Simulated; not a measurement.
Sn₇Ru₃: which input changes reach the field gradients?

Cell: an entry of the Crystallography Open Database (COD).

Space group Im-3m (No. 229); a = 9.3532 Å.

| site | Wyckoff | site symmetry | x | y | z |
| --- | --- | --- | --- | --- | --- |
| Sn1 | 12d | -4m.2 | 0.2500 | 0.0000 | 0.5000 |
| Sn7 | 16f | .3m | 0.1611 | 0.1611 | 0.1611 |
| Ru | 12e | 4m.m | 0.3451 | 0.0000 | 0.0000 |

One atom of each set is listed; the run and its k-mesh use a cell of 20 atoms with edges of 8.10, 8.10, 8.10 Å.

Reference run. Method: Kohn–Sham DFT, PBE, plane waves and PAW, scalar-relativistic, 420 eV cutoff, Γ-centred 5×5×5 k-points, Fermi–Dirac smearing 0.05 eV.

It gives V_zz (10²¹ V/m²) Sn1 -23.5 (η 0.00), Ru -6.31 (η 0.00), among others. Each of these runs changes the input as listed (caps on SCF iterations aside):

A. scf.mixing.preconditioner: not typed → kerker_dos; scf.eigensolver.kind: not typed → davidson; basis.precision: not typed → f64
B. hamiltonian.hubbard: not typed → {sites: [{species: Ru, l: d, u_eff: 1.0}], double_counting: amf}; total_charge: not typed → 1

(1) How does each run end, and how far do the gradients move?

## Answers

(1) 

```json
{"run": "A", "Sn1 V_zz (η)": "-23.5 (0.00)", "Ru V_zz (η)": "-6.31 (0.00)", "largest change of a gradient tensor, all atoms": "0.00", "note": "converged"}
{"run": "B", "Sn1 V_zz (η)": "-25.3 (0.00)", "Ru V_zz (η)": "-6.57 (0.00)", "largest change of a gradient tensor, all atoms": "1.78", "note": "converged; cell charge +1 on a uniform background; odd number of electrons without spin polarisation"}
```

Run B moves them most, on Sn1 (V_zz from -23.5 to -25.3).

Run B changes hamiltonian.hubbard, total_charge together, so the table can't tell their shares apart.

On the reference run: At this cell the principal stresses reach 5 GPa in size with PBE, which can matter for small gradients. With no gap above 0.1 eV, as in a metal, the gradients can converge slowly in k. Without spin–orbit coupling (the program notes it for Ru and Sn) the gradients can shift by some per cent, and by up to a factor of two, as the program warns. With these PAW files V_zz is typically within 2 to 3 % of all-electron values, but misses above 10 % occur on Ru.

Run times: 3 timed runs behind this (inputs of 20 atoms) took 81 s to 2.3 min of wall time each, on one thread of Arm Neoverse V1. Launch command: `dft run input.yaml --threads 1 --pin off --max-ram 3072MiB --backend cpu --events-out ev --progress --plain --runs-dir out`. The hosts were shared, and the program was a development build.
